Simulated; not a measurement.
Geometry optimisation: input, command and trajectory.

```yaml
crystal:
  lattice:
    - [-4.1545462467, 4.1500392809, 4.0808324948]
    - [4.1545075093, -4.1477135602, 4.0784680368]
    - [4.1450942929, 4.1382616065, -4.0785067742]
  atoms:
    - { symbol: Ti, position: [0.2386009103, 0.5007896619, 0.2658430781] }
    - { symbol: Ti, position: [0.7653862962, 0.0276738708, 0.2658768952] }
    - { symbol: Ti, position: [0.7549220269, 0.4907473419, 0.7374368176] }
    - { symbol: Ti, position: [0.2468012231, 0.9827995396, 0.7374703594] }
    - { symbol: Ti, position: [0.7403233579, 0.7423632548, 0.482413635] }
    - { symbol: Al, position: [0.2497121221, 0.2483168411, 0.4976919803] }
    - { symbol: Ti, position: [0.2651721206, 0.7434530923, 0.0083748994] }
    - { symbol: Ti, position: [0.7431797443, 0.2610012265, 0.0039837341] }
    - { symbol: Ti, position: [0.5192373138, 0.7550601983, 0.7658612775] }
    - { symbol: Ti, position: [0.0111156937, 0.2468835599, 0.76581744] }
    - { symbol: Ti, position: [0.0007246734, 0.7666435918, 0.2349634259] }
    - { symbol: Ti, position: [0.4688242418, 0.2347222385, 0.2351586981] }
    - { symbol: Ti, position: [0.9960194991, 0.9955557292, 0.9913955696] }
    - { symbol: Al, position: [0.5032639594, 0.5005849063, 0.0037529209] }
    - { symbol: Al, position: [0.5059967085, 0.9963643493, 0.5021080068] }
    - { symbol: Al, position: [0.9983740104, 0.5062215696, 0.5041554525] }
    - { symbol: "N", position: [0.4958369616, 0.4949922108, 0.5054886637] }
    - { symbol: "N", position: [0.0107280833, 0.0099128243, 0.5053617168] }
    - { symbol: "N", position: [0.0015690643, 0.5009936913, 0.0020812095] }
    - { symbol: "N", position: [0.5012647617, 0.0007719964, 0.0021361252] }
  symmetry: { detect: false }
basis:
  ecutwfc: 420
kpoints:
  mp_grid: { grid: [4, 4, 4] }
hamiltonian:
  xc: pbe
scf:
  occupations: { method: gaussian, width: 0.1 }
  lower_state_search: "off"
output:
  forces: true
  stress: true
  eigenvalues: true
relax:
  adjacent_minimum: "off"
  f_tol: 0.04
  max_steps: 25
  cell: { stress_tol: 0.3 }
```

```bash
dft run input.yaml --threads 4 --pin off --max-ram 9216MiB --backend cpu --events-out ev --progress --plain --runs-dir out
```

All numbers below come from DFT PBE, scalar-relativistic, plane waves, PAW.

Of 6 frames 5 are shown, positions in Å and forces in eV/Å; the SCF threshold varies from step to step. Steps run on the plane waves of an earlier cell, with a Pulay correction in the pressure. The basis is chosen afresh for the last frame, the zero of the energies, and at times for earlier ones too; energy and pressure can step there, also at an unchanged geometry. Where two frames share a geometry here, they differ by under 2 meV/atom and 0.3 GPa. The mark taken_back stands on steps that the optimiser undid.

```xyz
20
Lattice="-4.1545 4.1500 4.0808 4.1545 -4.1477 4.0785 4.1451 4.1383 -4.0785" Properties=species:S:1:pos:R:3:forces:R:3 pbc="T T T" step=1 free_energy_over_end_meV_per_atom=0.53 pressure_GPa=0.07
Ti    2.1912    0.0132    1.9319   -0.0227   -0.0257   -0.0532
Ti   -1.9628    4.1619    2.1519   -0.0263   -0.0247    0.0495
Ti    1.9592    4.1492    2.0746    0.0246    0.0468   -0.0735
Ti    6.1146   -0.0003    2.0077    0.0199    0.0543    0.0822
Ti    2.0081    1.9896    4.0813    0.0744    0.0641    0.0024
Al    2.0572    2.0659    0.0019    0.0182   -0.0218   -0.0018
Ti    2.0217   -1.9485    4.0801   -0.0033   -0.0142   -0.0012
Ti   -1.9867    2.0182    4.0810   -0.0126   -0.0253    0.0032
Ti    4.1543    2.1924    2.0748    0.0136   -0.0037   -0.0671
Ti    4.1539    2.1913   -2.0711    0.0152   -0.0060    0.0630
Ti    4.1560   -2.2045    2.1714    0.0088    0.0283    0.0513
Ti    0.0022    1.9452    1.9114    0.0018    0.0228   -0.0628
Ti    4.1075    4.1069    4.0815    0.0335    0.0070    0.0057
Al    0.0044    0.0278    4.0800   -0.0119    0.0057    0.0040
Al    4.1185    0.0451    4.0807    0.0420   -0.0149   -0.0008
Al    0.0451    4.1300    4.0826   -0.0296    0.0350   -0.0035
N     2.0918    2.0965    1.9806   -0.0388   -0.0581    0.1148
N     2.0914    2.0947   -1.9769   -0.0399   -0.0549   -0.1171
N     2.0835   -2.0629    2.0412   -0.0323   -0.0064    0.0089
N    -2.0705    2.0859    2.0400   -0.0347   -0.0082   -0.0040
20
Lattice="-4.1661 4.1582 4.0774 4.1662 -4.1595 4.0788 4.1396 4.1329 -4.0787" Properties=species:S:1:pos:R:3:forces:R:3 pbc="T T T" step=2 free_energy_over_end_meV_per_atom=0.24 pressure_GPa=-0.02
Ti    2.1870    0.0051    1.9251   -0.0175   -0.0049   -0.0041
Ti   -1.9794    4.1642    2.1545   -0.0166   -0.0072    0.0041
Ti    1.9562    4.1446    2.0615    0.0162    0.0461   -0.0120
Ti    6.1221   -0.0143    2.0188    0.0170    0.0460    0.0064
Ti    2.0177    1.9945    4.0788    0.0274    0.0496    0.0019
Al    2.0553    2.0574    0.0009    0.0168   -0.0035   -0.0006
Ti    2.0249   -1.9570    4.0797   -0.0047   -0.0038   -0.0033
Ti   -1.9954    2.0174    4.0788    0.0001    0.0201   -0.0006
Ti    4.1514    2.1809    2.0621    0.0250   -0.0198   -0.0246
Ti    4.1514    2.1815   -2.0607    0.0230   -0.0196    0.0281
Ti    4.1614   -2.2096    2.1794    0.0213    0.0153   -0.0052
Ti   -0.0048    1.9497    1.9011    0.0211    0.0135    0.0083
Ti    4.1116    4.0950    4.0792   -0.0496    0.0025   -0.0052
Al    0.0056    0.0336    4.0796    0.0030   -0.0172   -0.0033
Al    4.1292    0.0325    4.0790   -0.0419    0.0111    0.0014
Al    0.0340    4.1390    4.0781    0.0164   -0.0350    0.0033
N     2.0867    2.0889    1.9800   -0.0325   -0.0386    0.1069
N     2.0867    2.0895   -1.9785   -0.0320   -0.0367   -0.1063
N     2.0869   -2.0704    2.0418    0.0040   -0.0077    0.0154
N    -2.0793    2.0886    2.0383    0.0033   -0.0102   -0.0107
20
Lattice="-4.1667 4.1575 4.0747 4.1667 -4.1582 4.0754 4.1432 4.1346 -4.0754" Properties=species:S:1:pos:R:3:forces:R:3 pbc="T T T" step=3 free_energy_over_end_meV_per_atom=0.11 pressure_GPa=0.02
Ti    2.1824    0.0046    1.9212   -0.0100   -0.0003    0.0090
Ti   -1.9845    4.1627    2.1557   -0.0092   -0.0024   -0.0088
Ti    1.9628    4.1473    2.0536    0.0127    0.0244    0.0000
Ti    6.1293   -0.0104    2.0236    0.0141    0.0231   -0.0029
Ti    2.0264    2.0050    4.0760   -0.0029    0.0059    0.0002
Al    2.0582    2.0555    0.0010    0.0070    0.0062   -0.0004
Ti    2.0253   -1.9588    4.0765    0.0026   -0.0083   -0.0021
Ti   -1.9973    2.0187    4.0760   -0.0065    0.0158   -0.0010
Ti    4.1551    2.1781    2.0540    0.0095   -0.0177   -0.0030
Ti    4.1552    2.1783   -2.0520    0.0081   -0.0166    0.0035
Ti    4.1637   -2.2029    2.1782    0.0059    0.0217   -0.0175
Ti   -0.0032    1.9545    1.8987    0.0074    0.0242    0.0214
Ti    4.1067    4.0975    4.0759    0.0221    0.0011   -0.0013
Al    0.0097    0.0364    4.0764   -0.0095   -0.0186   -0.0012
Al    4.1252    0.0365    4.0761   -0.0057    0.0030    0.0010
Al    0.0379    4.1340    4.0756    0.0108   -0.0100    0.0014
N     2.0880    2.0882    1.9820   -0.0250   -0.0237    0.0402
N     2.0880    2.0887   -1.9801   -0.0244   -0.0241   -0.0396
N     2.0878   -2.0702    2.0408   -0.0037   -0.0017   -0.0021
N    -2.0790    2.0877    2.0366   -0.0033   -0.0019    0.0032
20
Lattice="-4.1650 4.1680 4.0659 4.1650 -4.1685 4.0665 4.1424 4.1459 -4.0665" Properties=species:S:1:pos:R:3:forces:R:3 pbc="T T T" step=4 free_energy_over_end_meV_per_atom=0.12 pressure_GPa=0.00 taken_back
Ti    2.1556    0.0035    1.9163   -0.0052    0.0293    0.0209
Ti   -2.0095    4.1720    2.1518   -0.0047    0.0277   -0.0206
Ti    1.9868    4.1600    2.0523    0.0035    0.0031   -0.0276
Ti    6.1516   -0.0082    2.0161    0.0045    0.0021    0.0253
Ti    1.9953    2.0112    4.0672    0.0278   -0.0033    0.0002
Al    2.0652    2.0642    0.0010    0.0558    0.0039   -0.0005
Ti    2.0053   -1.9687    4.0676    0.0097    0.0165   -0.0017
Ti   -1.9633    2.0242    4.0672   -0.0196    0.0018   -0.0009
Ti    4.1552    2.1597    2.0758   -0.0232   -0.0335   -0.0277
Ti    4.1553    2.1599   -2.0738   -0.0245   -0.0326    0.0282
Ti    4.1628   -2.1835    2.1911    0.0084    0.0261   -0.0521
Ti   -0.0023    1.9845    1.8772    0.0095    0.0281    0.0549
Ti    4.1098    4.1135    4.0671    0.0063    0.0136   -0.0009
Al    0.0097    0.0286    4.0675   -0.0141   -0.0170   -0.0009
Al    4.1253    0.0365    4.0673   -0.0202    0.0176    0.0008
Al    0.0347    4.1480    4.0669    0.0114   -0.0137    0.0011
N     2.0901    2.0951    1.9841   -0.0227   -0.0388   -0.0276
N     2.0902    2.0955   -1.9822   -0.0222   -0.0391    0.0281
N     2.0883   -2.0756    2.0346    0.0097    0.0041    0.0242
N    -2.0768    2.0928    2.0340    0.0098    0.0038   -0.0233
20
Lattice="-4.1673 4.1608 4.0707 4.1673 -4.1605 4.0703 4.1448 4.1380 -4.0704" Properties=species:S:1:pos:R:3:forces:R:3 pbc="T T T" step=6 free_energy_over_end_meV_per_atom=0.00 pressure_GPa=0.05
Ti    2.1673    0.0042    1.9206   -0.0126    0.0100   -0.0012
Ti   -1.9999    4.1649    2.1522   -0.0128    0.0102    0.0017
Ti    1.9789    4.1531    2.0487    0.0084   -0.0119    0.0059
Ti    6.1462   -0.0075    2.0240    0.0082   -0.0116   -0.0041
Ti    2.0199    2.0119    4.0717    0.0008   -0.0061   -0.0005
Al    2.0625    2.0568    0.0012    0.0054    0.0064   -0.0002
Ti    2.0205   -1.9642    4.0715    0.0074   -0.0070    0.0008
Ti   -1.9897    2.0241    4.0717   -0.0034   -0.0023    0.0004
Ti    4.1563    2.1642    2.0573   -0.0032   -0.0114   -0.0017
Ti    4.1563    2.1640   -2.0547   -0.0026   -0.0111   -0.0005
Ti    4.1647   -2.1869    2.1767    0.0065    0.0195   -0.0119
Ti   -0.0026    1.9734    1.8958    0.0070    0.0214    0.0121
Ti    4.1145    4.1069    4.0716   -0.0232   -0.0232    0.0004
Al    0.0074    0.0306    4.0716    0.0046    0.0082    0.0007
Al    4.1245    0.0391    4.0717    0.0075   -0.0052   -0.0008
Al    0.0397    4.1344    4.0719   -0.0081    0.0076   -0.0009
N     2.0877    2.0886    1.9847    0.0025    0.0085   -0.0092
N     2.0878    2.0885   -1.9823    0.0018    0.0072    0.0100
N     2.0880   -2.0711    2.0378    0.0030   -0.0050    0.0043
N    -2.0793    2.0896    2.0350    0.0027   -0.0043   -0.0053
```

The run took 6.5 min on 4 threads of Arm Neoverse N1, with other jobs on the host, peak memory 1.5 GiB.

The k mesh is coarse.